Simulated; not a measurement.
Bulk crystal (CaF2) after relaxation:

```yaml
crystal:
  lattice:
    - [0.00000, 2.71038, 2.71038]
    - [2.71038, 0.00000, 2.71038]
    - [2.71038, 2.71038, 0.00000]
  atoms:
    - { symbol: Ca, position: [0.00000, 0.00000, 0.00000] }
    - { symbol: F, position: [0.25000, 0.25000, 0.25000] }
    - { symbol: F, position: [0.75000, 0.75000, 0.75000] }
```

Miller indices refer to the conventional cell of Fm-3m (No. 225), a = 5.421 Å, b = 5.421 Å, c = 5.421 Å, α = 90.00°, β = 90.00°, γ = 90.00°. The bulk's gap is 7.25 eV.

The (221) slab of 25 planes, 10.8 Å thick with 15 Å of vacuum as cut; outer planes Ca (top) and Ca (bottom).

The calculation used an electronic-structure code, DFT PBEsol, scalar-relativistic, plane waves, PAW. Cutoff 420 eV; k points 7×3×1 on the computed 37-atom cell (Γ-centred); Gaussian smearing, width 0.05 eV; no spin polarisation. The cell repeats along c with a dipole correction in the vacuum.

The slab isn't stoichiometric (Ca13F24), so its surface energy depends on the chemical potentials; it is given with the excess atoms taken from the element's standard state, a limit at which the compound may itself be unstable, so the figure can be too low. This cut of an insulator is polar or leaves open shells, so the slab is metallic here; real surfaces compensate by reconstruction or adsorbates.

With the atoms at the bulk's places:

```yaml
Surface_energy_with_the_excess_atoms_taken_from_the_elements: 0.77 J/m²
Gap_of_the_slab_on_the_mesh: none (metal or semimetal)
Work_function: 3.06 eV
```

Task: What changes when all atoms relax within this surface cell and its symmetry?

Result: The energy falls by 0.114 J/m² a face, and the largest move is 0.23 Å.

```
Surface energy with the excess atoms taken from the elements : 0.66 J/m²
Gap of the slab on the mesh                                  : none (metal or semimetal)
Work function                                                : 2.78 eV
```

```csv
plane (bottom to top),atoms,"spacing to next, bulk (Å)",relaxed (Å),change (%),rumpling (Å)
1,Ca,0.452,0.367,-18.7,0.000
2,F2,0.452,0.492,+8.9,0.151
3,Ca,0.452,0.386,-14.5,0.000
4,F2,0.452,0.529,+17.2,0.070
5,Ca,0.452,0.436,-3.6,0.000
6,F2,0.452,0.318,-29.6,0.101
7,Ca,0.452,0.529,+17.2,0.000
8,F2,0.452,0.458,+1.3,0.022
9,Ca,0.452,0.460,+1.9,0.000
10,F2,0.452,0.510,+12.8,0.072
11,Ca,0.452,0.381,-15.7,0.000
12,F2,0.452,0.465,+3.0,0.046
13,Ca,0.452,0.465,+3.0,0.000
14,F2,0.452,0.381,-15.7,0.046
15,Ca,0.452,0.510,+12.8,0.000
16,F2,0.452,0.460,+1.8,0.072
17,Ca,0.452,0.458,+1.3,0.000
18,F2,0.452,0.529,+17.2,0.022
19,Ca,0.452,0.318,-29.6,0.000
20,F2,0.452,0.436,-3.6,0.101
21,Ca,0.452,0.529,+17.2,0.000
22,F2,0.452,0.386,-14.5,0.070
23,Ca,0.452,0.492,+9.0,0.000
24,F2,0.452,0.367,-18.7,0.151
25,Ca,,,,0.000
```

Spin polarisation was left out, and a magnetic state may lie lower.

Run times: 6 of the runs behind this took 0.71 s to 10 min of wall time each (median 7 s), on 1 to 4 threads of various Arm Neoverse and Intel Xeon processors (where recorded). Among them: PBEsol cell relaxation (3 atoms), 13 s on one thread; PBEsol single point (2 runs, 3 to 37 atoms), 1.4 s to 2.5 min each on 2 to 4 threads; PBEsol relaxation (37 atoms), 10 min on 4 threads. Launch command of the longest: `dft run input.yaml --threads 4 --pin off --max-ram 10240MiB --backend cpu --events-out ev --progress --plain --runs-dir out`. The times give a sense of scale, and aren't a controlled comparison. Some hosts were shared, so the times are rough. The program was a development build.
